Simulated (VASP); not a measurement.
# TiRh (Pm-3m) in VASP: notebook, part 7 of 7

VASP 6.6.1. The steps go on from the part before.

## (109) Equation of state, LDA, 15.57 Å³/atom

The input, INCAR:

```
PREC = Low ; ENCUT = 520
EDIFF = 1E-6 ; ISMEAR = -1
SIGMA = 0.15 ; LREAL = False
LASPH = True ; NELM = 100
ALGO = Normal ; ISIF = 2
LWAVE = False ; LCHARG = False
ADDGRID = False
```

The input, KPOINTS:

```
regular mesh
0
Gamma
  11 11 11
```

The input, POSCAR:

```
TiRh
1.0
    3.1460475902      0.0000000000      0.0000000000
    0.0000000000      3.1460475902      0.0000000000
    0.0000000000      0.0000000000      3.1460475902
Rh Ti
1 1
Direct
    0.0000000000      0.0000000000      0.0000000000
    0.5000000000      0.5000000000      0.5000000000
```

Started as:

```sh
> cat potpaw_LDA.64/Rh_pv/POTCAR potpaw_LDA.64/Ti_sv/POTCAR > POTCAR
> mpirun -np 1 vasp_std > vasp.out
```

It took 10 s on 1 thread of Intel Xeon 6975P-C (Granite Rapids), shared host; peak memory 0.12 GiB.

These settings aren't checked as converged: the numbers below hold their error.

Results:

| Quantity | Value |
| --- | --- |
| Free energy | -18.6358 eV |
| Pressure | -16.8 GPa |
| Band gap on the k mesh | none (metal or under the smearing width) |

## (110) Equation of state, LDA, 14.66 Å³/atom

INCAR: that of step 109 with these lines changed.

```diff
@@ -1,2 +1,2 @@
-PREC = Low ; ENCUT = 520
+PREC = Normal ; ENCUT = 520
 EDIFF = 1E-6 ; ISMEAR = -1
```

KPOINTS is that of step 109.

The input, POSCAR:

```
TiRh
1.0
    3.0837331616      0.0000000000      0.0000000000
    0.0000000000      3.0837331616      0.0000000000
    0.0000000000      0.0000000000      3.0837331616
Rh Ti
1 1
Direct
    0.0000000000      0.0000000000      0.0000000000
    0.5000000000      0.5000000000      0.5000000000
```

Started as:

```sh
> cat potpaw_LDA.64/Rh_pv/POTCAR potpaw_LDA.64/Ti_sv/POTCAR > POTCAR
> mpirun -np 1 vasp_std > vasp.out
```

It took 12 s on 1 thread of Intel Xeon 6975P-C (Granite Rapids), shared host; peak memory 0.12 GiB.

These settings aren't checked as converged: the numbers below hold their error.

What came out:

- Free energy: -18.7717 eV
- Pressure: -7.0 GPa
- Band gap on the k mesh: none (metal or under the smearing width)

## (111) Equation of state, LDA, 15.57 Å³/atom

INCAR is that of step 110.

KPOINTS is that of step 110.

The input, POSCAR:

```
TiRh
1.0
    3.1460475902      0.0000000000      0.0000000000
    0.0000000000      3.1460475902      0.0000000000
    0.0000000000      0.0000000000      3.1460475902
Rh Ti
1 1
Direct
    0.0000000000      0.0000000000      0.0000000000
    0.5000000000      0.5000000000      0.5000000000
```

Potentials or basis: VASP PAW LDA potentials, release 64 (Rh_pv, Ti_sv).

Started as:

```sh
> cat potpaw_LDA.64/Rh_pv/POTCAR potpaw_LDA.64/Ti_sv/POTCAR > POTCAR
> mpirun -np 1 vasp_std > vasp.out
```

It took 14 s on 1 thread of Intel Xeon 6975P-C (Granite Rapids), shared host; peak memory 0.12 GiB.

These settings aren't checked as converged: the numbers below hold their error.

Results:

```yaml
Free_energy: -18.6348 eV
Pressure: -16.8 GPa
Band_gap_on_the_k_mesh: none (metal or under the smearing width)
```

## (112) Equation of state, LDA, 14.66 Å³/atom

The input, INCAR:

```
PREC = Accurate ; ENCUT = 520
EDIFF = 1E-6 ; ISMEAR = -1
SIGMA = 0.15 ; LREAL = Auto
LASPH = True ; NELM = 100
ALGO = Normal ; ISIF = 2
LWAVE = False ; LCHARG = False
ADDGRID = False
```

KPOINTS is that of step 111.

The input, POSCAR:

```
TiRh
1.0
    3.0837331616      0.0000000000      0.0000000000
    0.0000000000      3.0837331616      0.0000000000
    0.0000000000      0.0000000000      3.0837331616
Rh Ti
1 1
Direct
    0.0000000000      0.0000000000      0.0000000000
    0.5000000000      0.5000000000      0.5000000000
```

Started as:

```sh
> cat potpaw_LDA.64/Rh_pv/POTCAR potpaw_LDA.64/Ti_sv/POTCAR > POTCAR
> mpirun -np 1 vasp_std > vasp.out
```

Run time: 21 s. Hardware: 1 thread of Intel Xeon 6975P-C (Granite Rapids), shared host; peak memory 0.13 GiB.

The run converged, but some of its settings lie outside the range that counts as converged, so its numbers aren't taken as properties of the crystal.

What came out:

| Property | Result |
| --- | --- |
| Free energy | -18.7728 eV |
| Pressure | -6.7 GPa |
| Band gap on the k mesh | none (metal or under the smearing width) |

## (113) Equation of state, LDA, 15.57 Å³/atom

INCAR is that of step 112.

KPOINTS is that of step 112.

The input, POSCAR:

```
TiRh
1.0
    3.1460475902      0.0000000000      0.0000000000
    0.0000000000      3.1460475902      0.0000000000
    0.0000000000      0.0000000000      3.1460475902
Rh Ti
1 1
Direct
    0.0000000000      0.0000000000      0.0000000000
    0.5000000000      0.5000000000      0.5000000000
```

Started as:

```sh
> cat potpaw_LDA.64/Rh_pv/POTCAR potpaw_LDA.64/Ti_sv/POTCAR > POTCAR
> mpirun -np 1 vasp_std > vasp.out
```

It took 28 s on 1 thread of Intel Xeon 6975P-C (Granite Rapids), shared host; peak memory 0.12 GiB.

The run converged, but some of its settings lie outside the range that counts as converged, so its numbers aren't taken as properties of the crystal.

What came out:

| Quantity | Value |
| --- | --- |
| Free energy | -18.6365 eV |
| Pressure | -17.0 GPa |
| Band gap on the k mesh | none (metal or under the smearing width) |

## (114) Equation of state, LDA, 14.66 Å³/atom

The input, INCAR:

```
PREC = Accurate ; ENCUT = 520
EDIFF = 1E-4 ; ISMEAR = -1
SIGMA = 0.15 ; LREAL = False
LASPH = True ; NELM = 100
ALGO = Normal ; ISIF = 2
LWAVE = False ; LCHARG = False
ADDGRID = False
```

KPOINTS is that of step 113.

The input, POSCAR:

```
TiRh
1.0
    3.0837331616      0.0000000000      0.0000000000
    0.0000000000      3.0837331616      0.0000000000
    0.0000000000      0.0000000000      3.0837331616
Rh Ti
1 1
Direct
    0.0000000000      0.0000000000      0.0000000000
    0.5000000000      0.5000000000      0.5000000000
```

Potentials or basis: VASP PAW LDA potentials, release 64 (Rh_pv, Ti_sv).

Started as:

```sh
> cat potpaw_LDA.64/Rh_pv/POTCAR potpaw_LDA.64/Ti_sv/POTCAR > POTCAR
> mpirun -np 1 vasp_std > vasp.out
```

Wall time 14 s (1 thread of Intel Xeon 6975P-C (Granite Rapids), shared host); peak memory 0.13 GiB.

These settings aren't checked as converged: the numbers below hold their error.

What came out:

| Quantity | Value |
| --- | --- |
| Free energy | -18.7717 eV |
| Pressure | -7.1 GPa |
| Band gap on the k mesh | none (metal or under the smearing width) |

## (115) Equation of state, LDA, 15.57 Å³/atom

INCAR is that of step 114.

KPOINTS is that of step 114.

The input, POSCAR:

```
TiRh
1.0
    3.1460475902      0.0000000000      0.0000000000
    0.0000000000      3.1460475902      0.0000000000
    0.0000000000      0.0000000000      3.1460475902
Rh Ti
1 1
Direct
    0.0000000000      0.0000000000      0.0000000000
    0.5000000000      0.5000000000      0.5000000000
```

Started as:

```sh
> cat potpaw_LDA.64/Rh_pv/POTCAR potpaw_LDA.64/Ti_sv/POTCAR > POTCAR
> mpirun -np 1 vasp_std > vasp.out
```

It took 15 s on 1 thread of Intel Xeon 6975P-C (Granite Rapids), shared host; peak memory 0.13 GiB.

These settings aren't checked as converged: the numbers below hold their error.

Results:

```yaml
Free_energy: -18.6349 eV
Pressure: -17.0 GPa
Band_gap_on_the_k_mesh: none (metal or under the smearing width)
```

## (116) Equation of state, LDA, 14.66 Å³/atom

The input, INCAR:

```
PREC = Accurate ; ENCUT = 460
EDIFF = 1E-6 ; ISMEAR = -1
SIGMA = 0.15 ; LREAL = False
LASPH = True ; NELM = 100
ALGO = Normal ; ISIF = 2
LWAVE = False ; LCHARG = False
ADDGRID = False
```

The input, KPOINTS:

```
regular mesh
0
Gamma
  12 12 12
```

The input, POSCAR:

```
TiRh
1.0
    3.0837331616      0.0000000000      0.0000000000
    0.0000000000      3.0837331616      0.0000000000
    0.0000000000      0.0000000000      3.0837331616
Rh Ti
1 1
Direct
    0.0000000000      0.0000000000      0.0000000000
    0.5000000000      0.5000000000      0.5000000000
```

Started as:

```sh
> cat potpaw_LDA.64/Rh_pv/POTCAR potpaw_LDA.64/Ti_sv/POTCAR > POTCAR
> mpirun -np 1 vasp_std > vasp.out
```

Run time: 20 s. Hardware: 1 thread of Intel Xeon 6975P-C (Granite Rapids), shared host; peak memory 0.15 GiB.

The run converged, but some of its settings lie outside the range that counts as converged, so its numbers aren't taken as properties of the crystal.

Results:

```yaml
Free_energy: -18.7718 eV
Pressure: -7.2 GPa
Band_gap_on_the_k_mesh: none (metal or under the smearing width)
```

## (117) Equation of state, LDA, 15.57 Å³/atom

INCAR is that of step 116.

KPOINTS is that of step 116.

The input, POSCAR:

```
TiRh
1.0
    3.1460475902      0.0000000000      0.0000000000
    0.0000000000      3.1460475902      0.0000000000
    0.0000000000      0.0000000000      3.1460475902
Rh Ti
1 1
Direct
    0.0000000000      0.0000000000      0.0000000000
    0.5000000000      0.5000000000      0.5000000000
```

Potentials or basis: VASP PAW LDA potentials, release 64 (Rh_pv, Ti_sv).

Started as:

```sh
> cat potpaw_LDA.64/Rh_pv/POTCAR potpaw_LDA.64/Ti_sv/POTCAR > POTCAR
> mpirun -np 1 vasp_std > vasp.out
```

Wall time 19 s (1 thread of Intel Xeon 6975P-C (Granite Rapids), shared host); peak memory 0.15 GiB.

These settings aren't checked as converged: the numbers below hold their error.

Results:

| Quantity | Value |
| --- | --- |
| Free energy | -18.6349 eV |
| Pressure | -16.9 GPa |
| Band gap on the k mesh | none (metal or under the smearing width) |

## (118) Equation of state, LDA, 14.66 Å³/atom

INCAR: that of step 117 with these lines changed.

```diff
@@ -1,2 +1,2 @@
-PREC = Accurate ; ENCUT = 460
+PREC = Accurate ; ENCUT = 520
 EDIFF = 1E-6 ; ISMEAR = -1
```

KPOINTS is that of step 117.

The input, POSCAR:

```
TiRh
1.0
    3.0837331616      0.0000000000      0.0000000000
    0.0000000000      3.0837331616      0.0000000000
    0.0000000000      0.0000000000      3.0837331616
Rh Ti
1 1
Direct
    0.0000000000      0.0000000000      0.0000000000
    0.5000000000      0.5000000000      0.5000000000
```

Started as:

```sh
> cat potpaw_LDA.64/Rh_pv/POTCAR potpaw_LDA.64/Ti_sv/POTCAR > POTCAR
> mpirun -np 1 vasp_std > vasp.out
```

Run time: 24 s. Hardware: 1 thread of Intel Xeon 6975P-C (Granite Rapids), shared host; peak memory 0.15 GiB.

These settings aren't checked as converged: the numbers below hold their error.

Results:

```
Free energy            : -18.7730 eV
Pressure               : -7.0 GPa
Band gap on the k mesh : none (metal or under the smearing width)
```

## (119) Equation of state, LDA, 15.57 Å³/atom

INCAR is that of step 118.

KPOINTS is that of step 118.

The input, POSCAR:

```
TiRh
1.0
    3.1460475902      0.0000000000      0.0000000000
    0.0000000000      3.1460475902      0.0000000000
    0.0000000000      0.0000000000      3.1460475902
Rh Ti
1 1
Direct
    0.0000000000      0.0000000000      0.0000000000
    0.5000000000      0.5000000000      0.5000000000
```

Started as:

```sh
> cat potpaw_LDA.64/Rh_pv/POTCAR potpaw_LDA.64/Ti_sv/POTCAR > POTCAR
> mpirun -np 1 vasp_std > vasp.out
```

Run time: 20 s. Hardware: 1 thread of Intel Xeon 6975P-C (Granite Rapids), shared host; peak memory 0.15 GiB.

The run converged, but some of its settings lie outside the range that counts as converged, so its numbers aren't taken as properties of the crystal.

What came out:

| Item | Value |
| --- | --- |
| Free energy | -18.6359 eV |
| Pressure | -16.8 GPa |
| Band gap on the k mesh | none (metal or under the smearing width) |

## (120) Equation of state, LDA, 14.66 Å³/atom

INCAR: that of step 119 with these lines changed.

```diff
@@ -1,2 +1,2 @@
-PREC = Accurate ; ENCUT = 520
+PREC = Accurate ; ENCUT = 650
 EDIFF = 1E-6 ; ISMEAR = -1
```

The input, KPOINTS:

```
regular mesh
0
Gamma
  11 11 11
```

The input, POSCAR:

```
TiRh
1.0
    3.0837331616      0.0000000000      0.0000000000
    0.0000000000      3.0837331616      0.0000000000
    0.0000000000      0.0000000000      3.0837331616
Rh Ti
1 1
Direct
    0.0000000000      0.0000000000      0.0000000000
    0.5000000000      0.5000000000      0.5000000000
```

Potentials or basis: VASP PAW LDA potentials, release 64 (Rh_pv, Ti_sv).

Started as:

```sh
> cat potpaw_LDA.64/Rh_pv/POTCAR potpaw_LDA.64/Ti_sv/POTCAR > POTCAR
> mpirun -np 1 vasp_std > vasp.out
```

Wall time 22 s (1 thread of Intel Xeon 6975P-C (Granite Rapids), shared host); peak memory 0.16 GiB.

These settings aren't checked as converged: the numbers below hold their error.

Results:

- Free energy: -18.7715 eV
- Pressure: -7.1 GPa
- Band gap on the k mesh: none (metal or under the smearing width)

## (121) Equation of state, LDA, 15.57 Å³/atom

INCAR is that of step 120.

KPOINTS is that of step 120.

The input, POSCAR:

```
TiRh
1.0
    3.1460475902      0.0000000000      0.0000000000
    0.0000000000      3.1460475902      0.0000000000
    0.0000000000      0.0000000000      3.1460475902
Rh Ti
1 1
Direct
    0.0000000000      0.0000000000      0.0000000000
    0.5000000000      0.5000000000      0.5000000000
```

Started as:

```sh
> cat potpaw_LDA.64/Rh_pv/POTCAR potpaw_LDA.64/Ti_sv/POTCAR > POTCAR
> mpirun -np 1 vasp_std > vasp.out
```

Run time: 25 s. Hardware: 1 thread of Intel Xeon 6975P-C (Granite Rapids), shared host; peak memory 0.15 GiB.

These settings aren't checked as converged: the numbers below hold their error.

Results:

| Item | Value |
| --- | --- |
| Free energy | -18.6345 eV |
| Pressure | -16.8 GPa |
| Band gap on the k mesh | none (metal or under the smearing width) |
